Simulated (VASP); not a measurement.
Crystal: NbRu.

```
Ru Nb
1.0
     3.00000    0.00000    0.00000
     0.00000    3.00000    0.00000
     0.00000    0.00000    3.38000
Ru Nb
1 1
Direct
  0.50000 0.50000 0.50000
  0.00000 0.00000 0.00000
```

| Item | Value |
| --- | --- |
| Program | VASP 6.6.1 |
| Task | relaxation of cell and atoms |
| Functional | LDA |
| Potentials or basis | VASP PAW LDA potentials, release 64 (Ru_pv, Nb_sv) |
| Cutoff | 600 eV |
| k mesh | 7 × 7 × 6 |
| Occupations | fermi-dirac, width 0.05 eV |
| Spin | spin-orbit coupling, no magnetisation |

At the start: pressure -0.1 GPa; volume 15.21 Å³/atom.

Q: Where does the relaxation end?

A: Over 6 steps the energy falls by 5.8 meV/atom; space group P4/mmm (No. 123, to 0.05 Å).

Step by step:
| step | energy change (eV) | largest force (eV/Å) | pressure (GPa) | volume (Å³) |
| --- | --- | --- | --- | --- |
| 1 | 0.0000 | 0.0000 | -0.12 | 30.42 |
| 2 | -0.0112 | 0.0000 | 0.54 | 30.37 |
| 3 | -0.0115 | 0.0000 | 0.54 | 30.35 |
| 4 | -0.0115 | 0.0000 | 0.56 | 30.35 |
| 5 | -0.0107 | 0.0000 | -1.57 | 30.59 |
| 6 | -0.0116 | 0.0000 | 0.00 | 30.41 |

Final structure:
```xyz
2
Lattice="3.0308 0.0000 0.0000 0.0000 3.0308 0.0000 0.0000 0.0000 3.3111" Properties=species:S:1:pos:R:3 pbc="T T T"
Ru    1.5154    1.5154    1.6556
Nb    0.0000    0.0000    0.0000
```

Timing: the LDA cell relaxation with spin-orbit coupling behind this (2 atoms in its input) needed 8.9 min of wall time on one MPI rank of AMD EPYC 9R45 (Zen 5). The command was `mpirun -np 1 vasp_ncl > vasp.out`. The host was shared, so the time is rough.
